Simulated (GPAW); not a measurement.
# TbAu (Pm-3m) in GPAW: convergence with smearing function

Aim: find how far smearing function must go before the results for TbAu settle, at PBE. This setting moves, with any that are tied to it; all else stays.

All numbers are computed with GPAW 26.7.0; they aren't measurements. Logs are shortened: lines on timing, memory, paths and dates and some standing lists are left out, and cuts for length are marked. The log counts tension as positive stress, the text compression.

## (1) Starting point

The structure is cubic, space group Pm-3m (No. 221). Conventional cell: a = 3.576 Å, b = 3.576 Å, c = 3.576 Å, α = 90.00°, β = 90.00°, γ = 90.00°. Au (site symmetry m-3m) is surrounded by 8 Tb at 3.10 Å. Tb (site symmetry m-3m) has 8 Au at 3.10 Å as nearest neighbours.

## (2) With smearing function fermi-dirac

File run.py:

```python
from ase import Atoms
from ase.dft.bandgap import bandgap
from ase.io import write
from ase.units import GPa
from gpaw import GPAW, PW

atoms = Atoms(['Au', 'Tb'],
              cell=[[3.576, 0.0, 0.0],
                    [0.0, 3.576, 0.0],
                    [0.0, 0.0, 3.576]],
              scaled_positions=[[0.0, 0.0, 0.0],
                                [0.5, 0.5, 0.5]],
              pbc=True)
atoms.set_initial_magnetic_moments([0.0, 6.0])

calc = GPAW(mode=PW(800),
            xc='PBE',
            kpts={'size': (6, 6, 6), 'gamma': True},
            occupations={'name': 'fermi-dirac', 'width': 0.1},
            nbands=31,
            convergence={'density': 1e-05, 'energy': 1e-05},
            maxiter=100,
            txt='gpaw.txt')
atoms.calc = calc
energy = atoms.get_potential_energy()
forces = atoms.get_forces()
stress = atoms.get_stress()
calc.write('gs.gpw')
write('result.traj', atoms)
print(f'Energy: {energy:.6f} eV')
print('Forces (eV/A):')
print(forces.round(4))
print('Stress (GPa):', (stress / GPa).round(3))
print('Moments:', calc.get_magnetic_moments().round(3))
print('Fermi level:', round(calc.get_fermi_level(), 4), 'eV')
print(f'Gap: {bandgap(calc)[0]:.4f} eV, direct: {bandgap(calc, direct=True)[0]:.4f} eV')
```

Potentials or basis: GPAW PAW data sets (gpaw-data 1.2.1), pw.

Run with:

```
$ OMP_NUM_THREADS=1 python run.py
```

gpaw.txt:

```text
__  _  _
 | _ |_)|_||  |
 |__||  | ||/\| - 26.7.0

Input parameters:
  mode=PW(ecut=800.0),
  convergence={'density': 1e-05, 'energy': 1e-05},
  kpts=MonkhorstPack(size=(6, 6, 6), gamma=True),
  maxiter=100,
  nbands=31,
  occupations=Occupations(name='fermi-dirac', width=0.1),
  xc=XC(name='PBE')

Diagonalizing LCAO Hamiltonian
Converting LCAO to pw mode
   .--------.
  /|        |
 * |        |
 | |   Tb   |
 | .--------.
 |/        /
 Au-------*

Atoms  # Å, Bohr magnetons
|   | symbol |        x |        y |        z |    initial magnetic moments |
|---|--------|----------|----------|----------|-----------------------------|
| 0 |     Au | 0.000000 | 0.000000 | 0.000000 | ( 0.0000,  0.0000,  0.0000) |
| 1 |     Tb | 1.788000 | 1.788000 | 1.788000 | ( 0.0000,  0.0000,  6.0000) |

Unit cell  # Å
| periodic |        x |        y |        z |  lengths |    angles |
|----------|----------|----------|----------|----------|-----------|
|      yes | 3.576000 | 0.000000 | 0.000000 | 3.576000 | 90.000000 |
|      yes | 0.000000 | 3.576000 | 0.000000 | 3.576000 | 90.000000 |
|      yes | 0.000000 | 0.000000 | 3.576000 | 3.576000 | 90.000000 |

Number of symmetries: 48
Symmetry operations  # r_c * U_cc + t_c -> r_c
|    | kind |            matrix            |
|----|------|------------------------------|
|  0 |  E   |  1, 0, 0,  0, 1, 0,  0, 0, 1 |
|  1 |  σ   |  1, 0, 0,  0, 1, 0,  0, 0,-1 |
|  2 |  σ   |  1, 0, 0,  0, 0, 1,  0, 1, 0 |
|  3 |  C4  |  1, 0, 0,  0, 0, 1,  0,-1, 0 |
|  4 |  C4  |  1, 0, 0,  0, 0,-1,  0, 1, 0 |
|  5 |  σ   |  1, 0, 0,  0, 0,-1,  0,-1, 0 |
|  6 |  σ   |  1, 0, 0,  0,-1, 0,  0, 0, 1 |
|  7 |  C2  |  1, 0, 0,  0,-1, 0,  0, 0,-1 |
|  8 |  σ   |  0, 1, 0,  1, 0, 0,  0, 0, 1 |
|  9 |  C2  |  0, 1, 0,  1, 0, 0,  0, 0,-1 |
| 10 |  C3  |  0, 1, 0,  0, 0, 1,  1, 0, 0 |
| 11 |  S6  |  0, 1, 0,  0, 0, 1, -1, 0, 0 |
| 12 |  S6  |  0, 1, 0,  0, 0,-1,  1, 0, 0 |
| 13 |  C3  |  0, 1, 0,  0, 0,-1, -1, 0, 0 |
| 14 |  C4  |  0, 1, 0, -1, 0, 0,  0, 0, 1 |
| 15 |  S4  |  0, 1, 0, -1, 0, 0,  0, 0,-1 |
| 16 |  C3  |  0, 0, 1,  1, 0, 0,  0, 1, 0 |
| 17 |  S6  |  0, 0, 1,  1, 0, 0,  0,-1, 0 |
| 18 |  σ   |  0, 0, 1,  0, 1, 0,  1, 0, 0 |
| 19 |  C4  |  0, 0, 1,  0, 1, 0, -1, 0, 0 |
| 20 |  C2  |  0, 0, 1,  0,-1, 0,  1, 0, 0 |
| 21 |  S4  |  0, 0, 1,  0,-1, 0, -1, 0, 0 |
| 22 |  S6  |  0, 0, 1, -1, 0, 0,  0, 1, 0 |
| 23 |  C3  |  0, 0, 1, -1, 0, 0,  0,-1, 0 |
| 24 |  S6  |  0, 0,-1,  1, 0, 0,  0, 1, 0 |
| 25 |  C3  |  0, 0,-1,  1, 0, 0,  0,-1, 0 |
| 26 |  C4  |  0, 0,-1,  0, 1, 0,  1, 0, 0 |
| 27 |  σ   |  0, 0,-1,  0, 1, 0, -1, 0, 0 |
| 28 |  S4  |  0, 0,-1,  0,-1, 0,  1, 0, 0 |
| 29 |  C2  |  0, 0,-1,  0,-1, 0, -1, 0, 0 |
| 30 |  C3  |  0, 0,-1, -1, 0, 0,  0, 1, 0 |
| 31 |  S6  |  0, 0,-1, -1, 0, 0,  0,-1, 0 |
| 32 |  C4  |  0,-1, 0,  1, 0, 0,  0, 0, 1 |
| 33 |  S4  |  0,-1, 0,  1, 0, 0,  0, 0,-1 |
| 34 |  S6  |  0,-1, 0,  0, 0, 1,  1, 0, 0 |
| 35 |  C3  |  0,-1, 0,  0, 0, 1, -1, 0, 0 |
| 36 |  C3  |  0,-1, 0,  0, 0,-1,  1, 0, 0 |
| 37 |  S6  |  0,-1, 0,  0, 0,-1, -1, 0, 0 |
| 38 |  σ   |  0,-1, 0, -1, 0, 0,  0, 0, 1 |
| 39 |  C2  |  0,-1, 0, -1, 0, 0,  0, 0,-1 |
| 40 |  σ   | -1, 0, 0,  0, 1, 0,  0, 0, 1 |
| 41 |  C2  | -1, 0, 0,  0, 1, 0,  0, 0,-1 |
| 42 |  C2  | -1, 0, 0,  0, 0, 1,  0, 1, 0 |
| 43 |  S4  | -1, 0, 0,  0, 0, 1,  0,-1, 0 |
| 44 |  S4  | -1, 0, 0,  0, 0,-1,  0, 1, 0 |
| 45 |  C2  | -1, 0, 0,  0, 0,-1,  0,-1, 0 |
| 46 |  C2  | -1, 0, 0,  0,-1, 0,  0, 0, 1 |
| 47 |  i   | -1, 0, 0,  0,-1, 0,  0, 0,-1 |

BZ-sampling:
  Number of BZ points: 216
  Number of IBZ points: 20

  Monkhorst-Pack size: [6, 6, 6]
  Monkhorst-Pack shift: [0.08333333333333333, 0.08333333333333333, 0.08333333333333333]

K-points  # in reciprocal-cell coordinates
|     |                                coordinates |     weight |
|-----|--------------------------------------------|------------|
|   0 | (  0.00000000,   0.00000000,   0.00000000) | 0.00462963 |
|   1 | (  0.16666667,   0.00000000,   0.00000000) | 0.02777778 |
|   2 | (  0.16666667,   0.16666667,   0.00000000) | 0.05555556 |
|   3 | (  0.16666667,   0.16666667,   0.16666667) | 0.03703704 |
|   4 | (  0.33333333,   0.00000000,   0.00000000) | 0.02777778 |
|   5 | (  0.33333333,   0.16666667,   0.00000000) | 0.11111111 |
|   6 | (  0.33333333,   0.16666667,   0.16666667) | 0.11111111 |
|   7 | (  0.33333333,   0.33333333,   0.00000000) | 0.05555556 |
|   8 | (  0.33333333,   0.33333333,   0.16666667) | 0.11111111 |
|   9 | (  0.33333333,   0.33333333,   0.33333333) | 0.03703704 |
| ... |                                            |            |
|  19 | (  0.50000000,   0.50000000,   0.50000000) | 0.00462963 |

Plane wave coefficients: 2373
Cutoff: 800.0 eV

Spin-components: 2 (collinear spins)
Bands:           31
Projectors:      14
Spin-degeneracy: 1
Datatype:        complex128

Parallelization:
  kpt:    1
  domain: 1
  band:   1

Density:
  Valence electrons: 30.0
  Components: 2
  Grid points: [24 24 24]
  Charge: 0.0  # |e|

Potential:
  Grid points: [24 24 24]

species:
  Au:
    name:    Gold
    Z:       79.0
    valence: 11
    core:    68
    charge:  0.0  # [|e|]
    compensation charges:
      type: gauss
      rc: 0.42  # [Å]
      lmax: 2
    cutoffs:
      filter: 2.33  # [Å]
      core: 2.81  # [Å]
    projectors
    | kind |    occ | energy [eV] | rcut [Å] |
    |------|--------|-------------|----------|
    |   6s |  1.000 |      -5.728 |    1.323 |
    |   6p |  0.000 |      -0.775 |    1.323 |
    |   5d | 10.000 |      -6.891 |    1.323 |
    |    s |        |      21.484 |    1.323 |
    |    p |        |      26.436 |    1.323 |
    |    d |        |      20.321 |    1.323 |

    Using partial waves for Au as LCAO basis

  Tb:
    name:    Terbium
    Z:       65.0
    valence: 19
    core:    46
    charge:  0.0  # [|e|]
    compensation charges:
      type: gauss
      rc: 0.35  # [Å]
      lmax: 2
    cutoffs:
      filter: 1.17  # [Å]
      core: 1.82  # [Å]
    projectors
    | kind |    occ | energy [eV] | rcut [Å] |
    |------|--------|-------------|----------|
    |   5s |  2.000 |     -47.485 |    1.164 |
    |   6s |  2.000 |      -3.705 |    1.164 |
    |   5p |  6.000 |     -24.831 |    1.164 |
    |   6p |  0.000 |      -1.172 |    1.164 |
    |   5d |  0.000 |      -1.301 |    1.164 |
    |   4f |  9.000 |      -3.024 |    1.164 |
    |    d |        |      25.911 |    1.164 |
    |    f |        |      24.187 |    1.164 |

    Using partial waves for Tb as LCAO basis

Reference energy: -835213.517726  # eV

eigensolver:
  PPCG
  Converge bands: occupied
  niter=2

density mixing:
  MSR1-Mixer
  Pratt-step length: 0.05
  Maximum mixing coefficient: 0.75
  Old densities: 10
  SVD Regularization: 0.005
  Good broyden scale: 1.0
  Trust region scale: 1.0
  Backstep threshold: 4.0
  History deletion threshold: 6.0
  Fourier metric: weight=20.0, sigma=0.015

occupation numbers:
  Fermi-Dirac:
    width: 0.1000  # eV

poisson solver:
  ecut: 6400.0  # eV

xc functional:
  name: PBE with 2 nearest neighbor stencil

convergence criteria:
- Maximum integral of absolute [dens]ity change: 1e-05 electrons / valence electron
- Maximum [total energy] change in last 3 cyles: 1e-05 eV / valence electron
- Maximum integral of absolute [eigenst]ate change: 4e-08 eV^2 / valence electron
maximum number of iterations: 100

SCF iterations
|iter     | |      energy | eigst |  dens |  magmom |
|---------|-|-------------|-------|-------|---------|
|iter:   1| |  -27.499620 | -0.15 |       |  +5.8311|
|iter:   2| |  -14.829087 | -0.74 | -0.25 |  +5.5740|
|iter:   3| |  -13.276286 | -2.10 | -0.76 |  +5.6433|
|iter:   4| |  -14.818531 | -1.28 | -0.84 |  +5.8550|
|iter:   5| |  -12.826324 | -2.13 | -0.79 |  +5.8005|
|iter:   6| |  -13.080239 | -1.62 | -1.05 |  +5.7225|
|iter:   7| |  -12.318143 | -1.97 | -0.94 |  +5.8413|
|iter:   8| |  -12.342449 | -3.29 | -1.76 |  +5.8746|
|iter:   9| |  -12.352079 | -4.49 | -1.85 |  +5.8855|
|iter:  10| |  -12.332141 | -3.48 | -1.81 |  +5.9149|
|iter:  11| |  -12.330407 | -4.69 | -2.48 |  +5.9236|
|iter:  12| |  -12.329739 | -5.99 | -2.83 |  +5.9291|
|iter:  13| |  -12.329962 | -5.41 | -3.05 |  +5.9407|
|iter:  14| |  -12.329864c| -6.84 | -3.61 |  +5.9413|
|iter:  15| |  -12.329793c| -7.64c| -3.94 |  +5.9419|
|iter:  16| |  -12.329807c| -8.28c| -4.42 |  +5.9425|
|iter:  17| |  -12.329799c| -8.28c| -5.04c|  +5.9426|

Converged in 17 steps
Energy contributions relative to reference atoms: (reference = -835213.517726)

Energy contributions:
  Kinetic:         -65.702797
  Coulomb:          57.024859
  Zero:              1.659369
  External:          0.000000
  Xc:               -5.159829
  Entropy:          -0.302804
  Spinorbit:         0.000000
  ----------------------------
  Free energy:     -12.481201
  Extrapolated:    -12.329799

dipole moment: (-12.532284, -12.532284, -12.532284)  # |e|*Ang

Total magnetic moment: (0.000000, 0.000000, 5.942569)

Local magnetic moments
|        x |        y |        z |
|----------|----------|----------|
| 0.000000 | 0.000000 | 0.016342 |  # Au   0
| 0.000000 | 0.000000 | 5.721772 |  # Tb   1

Fermi level: 10.142
Eigenvalues  # (at kpt = [0.000, 0.000, 0.000])
| band index |      eig [eV] | occ [0-1] |      eig [eV] | occ [0-1] |
|------------|---------------|-----------|---------------|-----------|
|          0 |       -36.072 |     1.000 |       -33.500 |     1.000 |
|        ... |               |           |               |           |
|          6 |         4.509 |     1.000 |         4.574 |     1.000 |
|          7 |         5.755 |     1.000 |         5.779 |     1.000 |
|          8 |         5.755 |     1.000 |         5.779 |     1.000 |
|          9 |         5.755 |     1.000 |         5.779 |     1.000 |
|         10 |         5.955 |     1.000 |        10.270 |     0.218 |
|         11 |         5.955 |     1.000 |        10.270 |     0.218 |
|         12 |         5.955 |     1.000 |        10.270 |     0.218 |
|         13 |         5.983 |     1.000 |        10.271 |     0.216 |
|         14 |         5.996 |     1.000 |        10.271 |     0.216 |
|         15 |         5.996 |     1.000 |        10.271 |     0.216 |
|         16 |         5.996 |     1.000 |        10.379 |     0.086 |
|         17 |        11.181 |     0.000 |        11.749 |     0.000 |
|         18 |        11.181 |     0.000 |        11.749 |     0.000 |
|         19 |        15.255 |     0.000 |        16.141 |     0.000 |
|         20 |        15.255 |     0.000 |        16.141 |     0.000 |
|        ... |               |           |               |           |
|         30 |        25.579 |     0.000 |        25.864 |     0.000 |

No gap
No difference between direct/indirect transitions

Forces  # eV/Ang
|        x |        y |        z |
|----------|----------|----------|
|  0.00000 |  0.00000 |  0.00000 |  # Au   0
| -0.00000 | -0.00000 | -0.00000 |  # Tb   1

Stress tensor  # eV/Ang^3
|         x |         y |         z |
|-----------|-----------|-----------|
| -0.028186 |  0.000000 |  0.000000 |
|  0.000000 | -0.028186 |  0.000000 |
|  0.000000 |  0.000000 | -0.028186 |

# Writing to gs.gpw (mode='')
```

It took 97 s on 1 thread of Arm Neoverse V1, shared host; peak memory 0.24 GiB.

What came out:

```
Free energy            : -12.4812 eV
Pressure               : 4.5 GPa
Band gap on the k mesh : none (metal or under the smearing width)
Net moment             : 5.94 μB per cell
Site moments           : Au +0.02; Tb +5.72 μB
```

## (3) With smearing function gaussian

run.py, as its differences from that of step 2:

```diff
@@ -18,3 +18,3 @@
             kpts={'size': (6, 6, 6), 'gamma': True},
-            occupations={'name': 'fermi-dirac', 'width': 0.1},
+            occupations={'name': 'methfessel-paxton', 'order': 0, 'width': 0.1},
             nbands=31,
```

Potentials or basis: GPAW PAW data sets (gpaw-data 1.2.1), pw.

Run with:

```
$ OMP_NUM_THREADS=1 python run.py
```

Run time: 1.8 min. Hardware: 1 thread of Arm Neoverse V1, shared host; peak memory 0.24 GiB.

It converged, with:

* Free energy: -12.3232 eV
* Pressure: 4.0 GPa
* Band gap on the k mesh: none (metal or under the smearing width)
* Net moment: 6.01 μB per cell
* Site moments: Au +0.03; Tb +5.75 μB

## (4) With smearing function marzari-vanderbilt

run.py, as its differences from that of step 3:

```diff
@@ -18,3 +18,3 @@
             kpts={'size': (6, 6, 6), 'gamma': True},
-            occupations={'name': 'methfessel-paxton', 'order': 0, 'width': 0.1},
+            occupations={'name': 'marzari-vanderbilt', 'width': 0.1},
             nbands=31,
```

Run with:

```
$ OMP_NUM_THREADS=1 python run.py
```

Wall time 1.7 min (1 thread of Arm Neoverse V1, shared host); peak memory 0.24 GiB.

Results (log left out):

| Property | Result |
| --- | --- |
| Free energy | -12.2970 eV |
| Pressure | 3.9 GPa |
| Band gap on the k mesh | none (metal or under the smearing width) |
| Net moment | 6.04 μB per cell |
| Site moments | Au +0.03; Tb +5.76 μB |

## (5) With smearing function methfessel-paxton

run.py, as its differences from that of step 4:

```diff
@@ -18,3 +18,3 @@
             kpts={'size': (6, 6, 6), 'gamma': True},
-            occupations={'name': 'marzari-vanderbilt', 'width': 0.1},
+            occupations={'name': 'methfessel-paxton', 'width': 0.1, 'order': 1},
             nbands=31,
```

Run with:

```
$ OMP_NUM_THREADS=1 python run.py
```

Wall time 1.8 min (1 thread of Arm Neoverse V1, shared host); peak memory 0.24 GiB.

Results (log left out):

* Free energy: -12.2800 eV
* Pressure: 3.8 GPa
* Band gap on the k mesh: none (metal or under the smearing width)
* Net moment: 6.03 μB per cell
* Site moments: Au +0.03; Tb +5.76 μB

## (6) With smearing function tetrahedron-method

run.py, as its differences from that of step 5:

```diff
@@ -18,3 +18,3 @@
             kpts={'size': (6, 6, 6), 'gamma': True},
-            occupations={'name': 'methfessel-paxton', 'width': 0.1, 'order': 1},
+            occupations={'name': 'tetrahedron-method'},
             nbands=31,
```

Potentials or basis: GPAW PAW data sets (gpaw-data 1.2.1), pw.

Run with:

```
$ OMP_NUM_THREADS=1 python run.py
```

It took 1.7 min on 1 thread of Arm Neoverse V1, shared host; peak memory 0.24 GiB.

It converged, with:

```
Free energy            : -12.2115 eV
Pressure               : 3.9 GPa
Band gap on the k mesh : none (metal or under the smearing width)
Net moment             : 5.95 μB per cell
Site moments           : Au +0.01; Tb +5.74 μB
```

## (7) With smearing function improved-tetrahedron-method

run.py, as its differences from that of step 6:

```diff
@@ -18,3 +18,3 @@
             kpts={'size': (6, 6, 6), 'gamma': True},
-            occupations={'name': 'tetrahedron-method'},
+            occupations={'name': 'improved-tetrahedron-method'},
             nbands=31,
```

Run with:

```
$ OMP_NUM_THREADS=1 python run.py
```

Wall time 1.7 min (1 thread of Arm Neoverse V1, shared host); peak memory 0.24 GiB.

Results (log left out):

- Free energy: -12.2699 eV
- Pressure: 3.8 GPa
- Band gap on the k mesh: none (metal or under the smearing width)
- Net moment: 5.95 μB per cell
- Site moments: Au +0.02; Tb +5.74 μB

## (8) Summary

```csv
smearing function,"energy less the tightest run, at zero smearing (meV/atom)",pressure (GPa),largest site moment (μB),SCF cycles,CPU time (s),peak memory (GiB)
fermi-dirac,-29.94,4.52,5.72,17,97,0.24
gaussian,-7.39,4.02,5.75,19,110,0.24
marzari-vanderbilt,-13.53,3.90,5.76,19,100,0.24
methfessel-paxton,-3.88,3.81,5.76,19,110,0.24
tetrahedron-method,29.23,3.92,5.74,18,100,0.24
improved-tetrahedron-method,0.00,3.78,5.74,19,100,0.24
```

Against the tightest run, the largest site moment stays within 0.02 μB from tetrahedron-method on. Not settled before the last step: the energy (to 1 meV/atom), the pressure (to 0.1 GPa). Narrower smearing needs a denser k mesh, so at a fixed mesh the narrowest width isn't the most accurate. The tightest run that finished is the yardstick and may itself not be fully converged.

Caveats: with these Cu and Au data sets, volumes or pressures lay over 1.5 % or 2 GPa off other programs in two to four cells of ten; one-centre terms of the f shell are cut off; the magnetic or orbital state may not be the lowest; without U or exact exchange the f levels are misplaced, which can close gaps and shift moments and volumes.
